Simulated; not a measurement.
Working through the levels without and with spin-orbit coupling of CdTe, space group P6_3mc

With the program, Python API.

The cells in order, each with its output:

```python
from dataclasses import dataclass
import warnings

import dft as az
```

```python
@dataclass(frozen=True)
class Settings:
    xc: str = 'pbesol'
    kmesh: tuple[int, ...] = (6, 6, 4)
    occupations: str = 'Fixed'
```

```python
settings = Settings()
```

```python
warnings.simplefilter('ignore', az.DeckWarning)
```

```python
lattice = az.Lattice.of(
    (4.63327, 0.0, 0.0),
    (-2.31663, 4.01253, 0.0),
    (0.0, 0.0, 7.60243),
)
sites = [
    ('Cd', (1 / 3, 2 / 3, 0.00036)),
    ('Cd', (2 / 3, 1 / 3, 0.50036)),
    ('Te', (1 / 3, 2 / 3, 0.37464)),
    ('Te', (2 / 3, 1 / 3, 0.87464)),
]
crystal = az.Crystal(lattice=lattice)
for symbol, position in sites:
    crystal = crystal.atom(symbol, position)
```

```python
calc = (
    crystal.calculation()
    .functional(settings.xc)
    .kpoints(*settings.kmesh)
    .occupations(settings.occupations)
    .band_table()
)
for label, variant in (('scalar-relativistic', calc), ('spin-orbit', calc.spin(soc=True))):
    summary = variant.run(threads=1).report
    zero = summary['band_edges_ev'][0] if summary.get('band_edges_ev') else summary['fermi_energy_ev']
    near = [round(e - zero, 3) for e in summary['eigenvalues_ev'][0] if abs(e - zero) < 4]
    print(label)
    print('  band edges (eV):', [round(e, 3) for e in summary.get('band_edges_ev') or []] or 'none reported')
    print('  levels at k =', summary['kpoints_frac'][0], 'within 4 eV of the zero:', near)
```

    scalar-relativistic
      band edges (eV): [6.821, 7.406]
      levels at k = [0.0, 0.0, 0.0] within 4 eV of the zero: [-0.749, -0.749, -0.072, -0.0, 0.0, 0.585, 1.539]
    spin-orbit
      band edges (eV): [7.099, 7.415]
      levels at k = [0.0, 0.0, 0.0] within 4 eV of the zero: [-1.303, -1.303, -0.89, -0.89, -0.777, -0.777, -0.05, -0.05, -0.0, 0.0, 0.316, 0.316, 1.263, 1.263]

The computed bands are complete only to about 4.8 eV above the Fermi level. The structure comes from a database of computed cells and needn't be a stable or known phase. Levels are Kohn-Sham eigenvalues on this mesh. With spin-orbit coupling each level holds one electron and, with inversion or at time-reversal points, comes in pairs; a window in energy can cut a split set. Wall time of the script: 85 s on 1 thread of Arm Neoverse V1, with other jobs on the host, peak memory 0.94 GiB.
